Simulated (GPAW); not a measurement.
A run of GPAW 26.7.0 is set up as follows.

File run.py:

```python
from ase import Atoms
from ase.calculators.mixing import SumCalculator
from ase.filters import FrechetCellFilter
from ase.io import write
from ase.optimize import BFGS
from dftd3.ase import DFTD3
from gpaw import GPAW, PW, setup_paths

setup_paths.insert(0, '.')

atoms = Atoms(['Cu', 'Al', 'Al', 'Al'],
              cell=[[2.7784054294, 0.0, 0.0],
                    [0.0, 2.7784054294, 0.0],
                    [0.0, 0.0, 7.51340341]],
              scaled_positions=[[0.0, 0.0, 0.0],
                                [0.5, 0.5, 0.77388449],
                                [0.5, 0.5, 0.22611551],
                                [0.0, 0.0, 0.5]],
              pbc=True)

calc = GPAW(mode=PW(600),
            xc='PBEsol',
            kpts={'size': (8, 8, 3), 'gamma': True},
            occupations={'name': 'fermi-dirac', 'width': 0.05},
            nbands=22,
            convergence={'density': 1e-05, 'forces': 0.0001},
            maxiter=150,
            txt='gpaw.txt')
atoms.calc = SumCalculator([calc, DFTD3(damping='d3bj', params_tweaks=dict(method='pbesol', atm=True))])
opt = BFGS(FrechetCellFilter(atoms), trajectory='relax.traj', logfile='-')
done = opt.run(fmax=0.02, steps=60)
calc.write('gs.gpw')
write('result.traj', atoms)
print('Converged:', done)
print('Cell:', atoms.cell.cellpar().round(4))
print('Volume:', round(atoms.get_volume(), 4))
print(atoms.get_scaled_positions().round(5))
```

Potentials or basis: PAW data sets generated in the run's folder for this functional, pw.

The run is started by

```console
$ gpaw-setup -f PBEsol Al Cu
$ OMP_NUM_THREADS=1 python run.py
```

(1) What does it give for the space group after relaxing (to 0.05 Å)?

(2) What does it give for the dispersion energy per atom?

## Answers

(1) P4/mmm (No. 123).

(2) -0.352 eV.

Caveat: the real-space grid changes only in steps as the cell moves.

Timing: the GPAW run behind this (4 atoms in its input) took 2.4 min on one thread of Arm Neoverse V2. The host was shared with other jobs, which can slow a run.
